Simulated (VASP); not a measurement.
HfPbO3, 5 atoms in the cell. The structure is cubic, space group Pm-3m (No. 221). The conventional cell has a = 4.119 Å, b = 4.119 Å, c = 4.119 Å, α = 90.00°, β = 90.00°, γ = 90.00°. Around Hf (site symmetry m-3m) lie 6 O at 2.06 Å. Pb (site symmetry m-3m) is surrounded by 12 O at 2.91 Å. O (site symmetry 4/mmm) has 2 Hf at 2.06 Å as nearest neighbours. The cell comes from a database or a generator and needn't be the stable form of this composition. The cell isn't the ideal one: relaxed again under DFT PBEsol, scalar-relativistic, plane waves, PAW.

| Item | Value |
| --- | --- |
| Program | VASP 6.6.1 |
| Task | single point |
| Functional | PBEsol |
| Potentials or basis | VASP PAW PBE potentials, release 64 (Hf_pv, Pb_d, O) |
| Cutoff | 520 eV |
| k mesh | 8 × 8 × 8 |
| Occupations | gaussian, width 0.02 eV |
| Spin | no spin polarisation |
| Dipole correction | no |
| Further INCAR settings | ALGO = Normal; EDIFF = 1e-06; NBANDS = 29 |

Potentials or basis: VASP PAW PBE potentials, release 64 (Hf_pv, Pb_d, O).

Command:

```console
$ cat potpaw_PBE.64/Hf_pv/POTCAR potpaw_PBE.64/Pb_d/POTCAR potpaw_PBE.64/O/POTCAR > POTCAR
$ mpirun -np 1 vasp_std > vasp.out
```

Hardware: 1 thread of Intel(R) Xeon(R) Platinum 8259CL CPU @ 2.50GHz (Skylake/Cascade Lake) (shared host).

**Question.** How long does it take, and how much memory?

**Answer.** Wall time 45 s on 1 thread of Intel(R) Xeon(R) Platinum 8259CL CPU @ 2.50GHz (Skylake/Cascade Lake) (shared host), peak memory 0.22 GiB. Counts: scf iterations 13, k points 35.
